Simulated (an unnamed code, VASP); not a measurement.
**One calculation of Mg, two programs**

```xyz
1
Lattice="-1.4765 1.4765 1.4765 1.4765 -1.4765 1.4765 1.4765 1.4765 -1.4765" Properties=species:S:1:pos:R:3 pbc="T T T"
Mg    0.0000    0.0000    0.0000
```

Alike in both runs: task electric field gradients; functional PBEsol; k mesh 19 × 19 × 19; occupations fermi-dirac, width 0.03 eV; no spin polarisation.

```csv
,VASP,unnamed code
version,VASP 6.6.1,unnamed code
potentials or method,"VASP PAW PBE potentials, release 64 (Mg)","PAW with the unnamed code's default frozen-core files, scalar-relativistic"
plane-wave cutoff (eV),520,420
valence electrons in the cell,2,10
```

```csv
,VASP,unnamed code,unnamed code less VASP
Vzz of the field gradient on the site that differs most (V/Å²),0.0,0.0,0.00
```

The two sets of potentials don't hold the same shells in valence.
